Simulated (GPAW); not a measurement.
# BN (P6_3mc) in GPAW: further runs

One crystal, BN, is run at these levels: PBEsol; tasks: relaxation of cell and atoms.

Everything below comes from runs of GPAW 26.7.0. Logs are shortened: lines on timing, memory, paths and dates and some standing lists are left out, and cuts for length are marked. The log counts tension as positive stress, the text compression.

**1. The structure**

It takes space group P6_3mc (No. 186, hexagonal). Conventional cell: a = 2.554 Å, b = 2.554 Å, c = 4.227 Å, α = 90.00°, β = 90.00°, γ = 120.00°. N (site symmetry 3m) is surrounded by 4 B at 1.57 to 1.58 Å. B (site symmetry 3m) has 4 N at 1.57 to 1.58 Å as nearest neighbours.

Measurements of this composition are mostly on another form, of space group No. 194.

**2. Relaxation of cell and atoms, PBEsol**

run.py

```python
from ase import Atoms
from ase.filters import FrechetCellFilter
from ase.io import write
from ase.optimize import BFGS
from gpaw import GPAW, PW, setup_paths

setup_paths.insert(0, '.')

atoms = Atoms(['N', 'N', 'B', 'B'],
              cell=[[2.5539396017, 0.0, 0.0],
                    [-1.2769698009, 2.2117765748, 0.0],
                    [0.0, 0.0, 4.226855]],
              scaled_positions=[[0.3333333333, 0.6666666667, 0.125276],
                                [0.6666666667, 0.3333333333, 0.625276],
                                [0.3333333333, 0.6666666667, 0.499724],
                                [0.6666666667, 0.3333333333, 0.999724]],
              pbc=True)

calc = GPAW(mode=PW(800),
            xc='PBEsol',
            kpts={'size': (9, 9, 5), 'gamma': True},
            occupations={'name': 'fermi-dirac', 'width': 0.05},
            nbands=18,
            convergence={'density': 1e-05, 'forces': 0.0001},
            maxiter=150,
            txt='gpaw.txt')
atoms.calc = calc
opt = BFGS(FrechetCellFilter(atoms), trajectory='relax.traj', logfile='-')
done = opt.run(fmax=0.02, steps=60)
calc.write('gs.gpw')
write('result.traj', atoms)
print('Converged:', done)
print('Cell:', atoms.cell.cellpar().round(4))
print('Volume:', round(atoms.get_volume(), 4))
print(atoms.get_scaled_positions().round(5))
```

Potentials or basis: PAW data sets generated in the run's folder for this functional, pw.

On the command line:

```bash
gpaw-setup -f PBEsol B N
OMP_NUM_THREADS=1 python run.py
```

gpaw.txt:

```text
__  _  _
 | _ |_)|_||  |
 |__||  | ||/\| - 26.7.0

Input parameters:
  mode=PW(ecut=800.0),
  convergence={'density': 1e-05, 'forces': 0.0001},
  kpts=MonkhorstPack(size=(9, 9, 5), gamma=True),
  maxiter=150,
  nbands=18,
  occupations=Occupations(name='fermi-dirac', width=0.05),
  xc=XC(name='PBEsol')

Diagonalizing LCAO Hamiltonian
Converting LCAO to pw mode

          B

        B N

        N

Atoms  # Å, Bohr magnetons
|   | symbol |         x |        y |        z |    initial magnetic moments |
|---|--------|-----------|----------|----------|-----------------------------|
| 0 |      N | -0.000000 | 1.474518 | 0.529523 | ( 0.0000,  0.0000,  0.0000) |
| 1 |      N |  1.276970 | 0.737259 | 2.642951 | ( 0.0000,  0.0000,  0.0000) |
| 2 |      B | -0.000000 | 1.474518 | 2.112261 | ( 0.0000,  0.0000,  0.0000) |
| 3 |      B |  1.276970 | 0.737259 | 4.225688 | ( 0.0000,  0.0000,  0.0000) |

Unit cell  # Å
| periodic |         x |        y |        z |  lengths |     angles |
|----------|-----------|----------|----------|----------|------------|
|      yes |  2.553940 | 0.000000 | 0.000000 | 2.553940 |  90.000000 |
|      yes | -1.276970 | 2.211777 | 0.000000 | 2.553940 |  90.000000 |
|      yes |  0.000000 | 0.000000 | 4.226855 | 4.226855 | 120.000000 |

Number of symmetries: 6
Symmetry operations  # r_c * U_cc + t_c -> r_c
|   | kind |            matrix            |
|---|------|------------------------------|
| 0 |  σ   |  1, 1, 0,  0,-1, 0,  0, 0, 1 |
| 1 |  E   |  1, 0, 0,  0, 1, 0,  0, 0, 1 |
| 2 |  C3  |  0, 1, 0, -1,-1, 0,  0, 0, 1 |
| 3 |  σ   |  0,-1, 0, -1, 0, 0,  0, 0, 1 |
| 4 |  σ   | -1, 0, 0,  1, 1, 0,  0, 0, 1 |
| 5 |  C3  | -1,-1, 0,  1, 0, 0,  0, 0, 1 |
[... 133 lines left out ...]
SCF iterations
|iter     | |      energy | eigst |  dens |force |
|---------|-|-------------|-------|-------|------|
|iter:   1| |  -38.548516 | +0.10 |       |      |
|iter:   2| |  -38.206050 | -1.94 | -0.75 |      |
|iter:   3| |  -36.868752 | -1.29 | -0.79 |      |
|iter:   4| |  -36.841558 | -2.81 | -1.39 |      |
|iter:   5| |  -36.839092 | -3.47 | -1.86 |      |
|iter:   6| |  -36.839158c| -5.18 | -2.60 |      |
|iter:   7| |  -36.839158c| -7.02 | -3.63 |      |
|iter:   8| |  -36.839158c| -8.31c| -4.37 |      |
|iter:   9| |  -36.839158c| -8.64c| -5.20c|      |
|iter:  10| |  -36.839158c| -9.41c| -5.67c|-3.47 |
|iter:  11| |  -36.839158c|-10.43c| -6.41c|-4.24c|

Converged in 11 steps
Energy contributions relative to reference atoms: (reference = -4283.654871)

Energy contributions:
  Kinetic:          31.974897
  Coulomb:         -30.827381
  Zero:              0.203303
  External:          0.000000
  Xc:              -38.189977
  Entropy:          -0.000000
  Spinorbit:         0.000000
  ----------------------------
  Free energy:     -36.839158
  Extrapolated:    -36.839158
[... 26 lines left out ...]
Gap: 4.977 eV
Transition (v -> c):
  (s=0, k=0, n=7, [0.00, 0.00, 0.00]) -> (s=0, k=26, n=8, [0.33, 0.33, 0.00])
Direct/indirect transitions are different
Direct gap: 8.140 eV
Transition at: (s=0, k=5, n=7, [0.11, 0.00, 0.00])

Stress tensor  # eV/Ang^3
|        x |         y |         z |
|----------|-----------|-----------|
| 0.043275 |  0.000000 |  0.000000 |
| 0.000000 |  0.043275 | -0.000000 |
| 0.000000 | -0.000000 |  0.046798 |

Forces  # eV/Ang
|       x |       y |        z |
|---------|---------|----------|
| 0.00000 | 0.00000 | -0.01177 |  # N    0
| 0.00000 | 0.00000 | -0.01177 |  # N    1
| 0.00000 | 0.00000 |  0.01199 |  # B    2
| 0.00000 | 0.00000 |  0.01200 |  # B    3

Interpolating wave functions to new cell

          B

        B N

        N

Atoms  # Å, Bohr magnetons
|   | symbol |         x |        y |        z |    initial magnetic moments |
|---|--------|-----------|----------|----------|-----------------------------|
| 0 |      N | -0.000000 | 1.473158 | 0.528828 | ( 0.0000,  0.0000,  0.0000) |
| 1 |      N |  1.275792 | 0.736579 | 2.640148 | ( 0.0000,  0.0000,  0.0000) |
| 2 |      B | -0.000000 | 1.473158 | 2.110326 | ( 0.0000,  0.0000,  0.0000) |
| 3 |      B |  1.275792 | 0.736579 | 4.221646 | ( 0.0000,  0.0000,  0.0000) |

Unit cell  # Å
| periodic |         x |         y |         z |  lengths |     angles |
|----------|-----------|-----------|-----------|----------|------------|
|      yes |  2.551585 | -0.000000 | -0.000000 | 2.551585 |  90.000000 |
|      yes | -1.275792 |  2.209737 |  0.000000 | 2.551585 |  90.000000 |
|      yes | -0.000000 |  0.000000 |  4.222640 | 4.222640 | 120.000000 |

Number of symmetries: 6
Symmetry operations  # r_c * U_cc + t_c -> r_c
|   | kind |            matrix            |
|---|------|------------------------------|
| 0 |  σ   |  1, 1, 0,  0,-1, 0,  0, 0, 1 |
| 1 |  E   |  1, 0, 0,  0, 1, 0,  0, 0, 1 |
| 2 |  C3  |  0, 1, 0, -1,-1, 0,  0, 0, 1 |
| 3 |  σ   |  0,-1, 0, -1, 0, 0,  0, 0, 1 |
| 4 |  σ   | -1, 0, 0,  1, 1, 0,  0, 0, 1 |
| 5 |  C3  | -1,-1, 0,  1, 0, 0,  0, 0, 1 |
[... 133 lines left out ...]
SCF iterations
|iter     | |      energy | eigst |  dens |force |
|---------|-|-------------|-------|-------|------|
|iter:   1| |  -36.841509 | -3.18 |       |      |
|iter:   2| |  -36.841467 | -6.06 | -2.72 |      |
|iter:   3| |  -36.841405c| -5.07 | -2.77 |      |
|iter:   4| |  -36.841425c| -6.73 | -3.40 |      |
|iter:   5| |  -36.841431c| -7.35 | -3.76 |      |
|iter:   6| |  -36.841431c| -7.58c| -4.47 |      |
|iter:   7| |  -36.841431c| -8.30c| -5.31c|      |
|iter:   8| |  -36.841431c| -9.25c| -6.41c|-4.25c|

Converged in 8 steps
Energy contributions relative to reference atoms: (reference = -4283.654871)

Energy contributions:
  Kinetic:          32.479068
  Coulomb:         -31.209695
  Zero:              0.203387
  External:          0.000000
  Xc:              -38.314191
  Entropy:           0.000000
  Spinorbit:         0.000000
  ----------------------------
  Free energy:     -36.841431
  Extrapolated:    -36.841431
[... 40 lines left out ...]
Forces  # eV/Ang
|        x |        y |        z |
|----------|----------|----------|
|  0.00000 |  0.00000 | -0.00180 |  # N    0
| -0.00000 |  0.00000 | -0.00180 |  # N    1
|  0.00000 | -0.00000 |  0.00206 |  # B    2
|  0.00000 |  0.00000 |  0.00205 |  # B    3

Interpolating wave functions to new cell

          B

        B N

        N

Atoms  # Å, Bohr magnetons
|   | symbol |         x |        y |        z |    initial magnetic moments |
|---|--------|-----------|----------|----------|-----------------------------|
| 0 |      N | -0.000000 | 1.465462 | 0.525655 | ( 0.0000,  0.0000,  0.0000) |
| 1 |      N |  1.269127 | 0.732731 | 2.625020 | ( 0.0000,  0.0000,  0.0000) |
| 2 |      B | -0.000000 | 1.465462 | 2.098579 | ( 0.0000,  0.0000,  0.0000) |
| 3 |      B |  1.269127 | 0.732731 | 4.197944 | ( 0.0000,  0.0000,  0.0000) |

Unit cell  # Å
| periodic |         x |         y |         z |  lengths |     angles |
|----------|-----------|-----------|-----------|----------|------------|
|      yes |  2.538254 | -0.000000 |  0.000000 | 2.538254 |  90.000000 |
|      yes | -1.269127 |  2.198193 | -0.000000 | 2.538254 |  90.000000 |
|      yes | -0.000000 |  0.000000 |  4.198730 | 4.198730 | 120.000000 |

Number of symmetries: 6
Symmetry operations  # r_c * U_cc + t_c -> r_c
|   | kind |            matrix            |
|---|------|------------------------------|
| 0 |  σ   |  1, 1, 0,  0,-1, 0,  0, 0, 1 |
| 1 |  E   |  1, 0, 0,  0, 1, 0,  0, 0, 1 |
| 2 |  C3  |  0, 1, 0, -1,-1, 0,  0, 0, 1 |
| 3 |  σ   |  0,-1, 0, -1, 0, 0,  0, 0, 1 |
| 4 |  σ   | -1, 0, 0,  1, 1, 0,  0, 0, 1 |
| 5 |  C3  | -1,-1, 0,  1, 0, 0,  0, 0, 1 |
[... 133 lines left out ...]
SCF iterations
|iter     | |      energy | eigst |  dens |force |
|---------|-|-------------|-------|-------|------|
|iter:   1| |  -36.853998 | -1.70 |       |      |
|iter:   2| |  -36.852104 | -4.59 | -2.02 |      |
|iter:   3| |  -36.845533 | -3.60 | -2.07 |      |
|iter:   4| |  -36.845512c| -5.35 | -2.84 |      |
|iter:   5| |  -36.845524c| -5.87 | -3.25 |      |
|iter:   6| |  -36.845525c| -7.16 | -4.05 |      |
|iter:   7| |  -36.845526c| -7.49c| -4.71 |      |
|iter:   8| |  -36.845526c| -8.22c| -5.81c|      |
|iter:   9| |  -36.845526c| -9.19c| -6.37c|-4.91c|

Converged in 9 steps
Energy contributions relative to reference atoms: (reference = -4283.654871)

Energy contributions:
  Kinetic:          35.371224
  Coulomb:         -33.397376
  Zero:              0.203375
  External:          0.000000
  Xc:              -39.022749
  Entropy:          -0.000000
  Spinorbit:         0.000000
  ----------------------------
  Free energy:     -36.845526
  Extrapolated:    -36.845526
[... 26 lines left out ...]
Gap: 4.959 eV
Transition (v -> c):
  (s=0, k=0, n=7, [0.00, 0.00, 0.00]) -> (s=0, k=26, n=8, [0.33, 0.33, 0.00])
Direct/indirect transitions are different
Direct gap: 8.238 eV
Transition at: (s=0, k=5, n=7, [0.11, 0.00, 0.00])

Stress tensor  # eV/Ang^3
|         x |         y |         z |
|-----------|-----------|-----------|
| -0.000413 | -0.000000 | -0.000000 |
| -0.000000 | -0.000413 |  0.000000 |
| -0.000000 | -0.000000 | -0.000346 |

Forces  # eV/Ang
|        x |        y |        z |
|----------|----------|----------|
|  0.00000 |  0.00000 |  0.01956 |  # N    0
| -0.00000 | -0.00000 |  0.01957 |  # N    1
|  0.00000 | -0.00000 | -0.01935 |  # B    2
|  0.00000 |  0.00000 | -0.01934 |  # B    3

# Writing to gs.gpw (mode='')
```

Run time: 2.3 min. Hardware: 1 thread of Intel Xeon at 2.50GHz (Skylake/Cascade Lake), shared host; peak memory 0.22 GiB.

What came out:

```yaml
Free_energy: -36.8455 eV
Relaxed_volume: 5.86 Å³/atom
Relaxed_cell: a = 2.538 Å, b = 2.538 Å, c = 4.199 Å, α = 90.00°, β = 90.00°, γ = 120.00°
Space_group_after_relaxing_to_0.05_Å: P6_3mc (No. 186)
Energy_gained_by_relaxing: 1.6 meV/atom
Ionic_steps: 3
Pressure_after_relaxing: 0.1 GPa
Largest_force_after_relaxing: 0.020 eV/Å
Band_gap_on_the_k_mesh: 4.96 eV, indirect (least direct gap 8.24 eV)
```

Forces in eV/Å, atoms in the order of the input:
```
N    0.000  0.000  0.020
N    0.000  0.000  0.020
B    0.000  0.000 -0.019
B    0.000  0.000 -0.019
```

The path:
```
step  energy change (eV)  largest force (eV/Å)  pressure (GPa)  volume (Å³)
   1              0.0000                0.0120           -7.12        23.88
   2             -0.0023                0.0021           -6.08        23.81
   3             -0.0064                0.0196            0.06        23.43
```

Final structure:
```xyz
4
Lattice="2.5383 0.0000 0.0000 -1.2691 2.1982 0.0000 0.0000 0.0000 4.1987" Properties=species:S:1:pos:R:3 pbc="T T T"
N     0.0000    1.4655    0.5257
N     1.2691    0.7327    2.6250
B     0.0000    1.4655    2.0986
B     1.2691    0.7327    4.1979
```

Caveat: the real-space grid changes only in steps as the cell moves; an odd mesh through Γ misses points on the zone boundary, where band edges often lie.

(Continued in part 2 of 2.)
